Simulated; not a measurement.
# Structures of CoGe: which is lowest?

Plane-wave DFT with scalar-relativistic PAW potentials, cutoff 420 eV, Γ-centred meshes chosen by cell and gap, Gaussian smearing with energies taken to zero width. Every cell was relaxed (cell and atoms) in a run of its own, within the symmetry of its start. Functional: PBEsol.

Relaxed structures (starts from databases or built by putting these elements on another compound's sites):
A. P2_13, 8 atoms in the computed cell, a = 4.568 Å; sites (symmetry × multiplicity) Co .3. × 4, Ge .3. × 4; start: database
B. C2/m, 8 atoms in the computed cell, a = 11.519 Å, b = 3.713 Å, c = 4.864 Å, β = 99.5°; sites (symmetry × multiplicity) Co 2/m × 2 + 2/m × 2 + m × 4, Ge m × 4 + m × 4; start: database

**Question.** Rank them by energy. Could pressure change the order?

**Answer.**
| structure | group | E − E(lowest) (meV/atom) | V (Å³/atom) | gap on mesh (eV) |
| --- | --- | --- | --- | --- |
| A | P2_13 | 0.0 | 11.91 | 0.00 |
| B | C2/m | 5.7 | 12.82 | 0.00 |

A is lowest, 6 meV/atom under B. The lowest is also the densest of these, so pressure wouldn't bring one of the others in at first order. Other structures may lie lower than all of these, and vibrations aren't counted.

Spin polarisation was left out, and a magnetic state may lie lower.

Run times: of two timed runs behind this (PBEsol cell relaxation; inputs of 8 atoms), the shorter took 82 s of wall time and the longer 2.5 min, on 2 threads of Intel Xeon 6975P-C (Granite Rapids) or Intel Xeon Platinum 8259CL (Skylake/Cascade Lake). The hosts were shared, so the times are rough. The program was a development build.
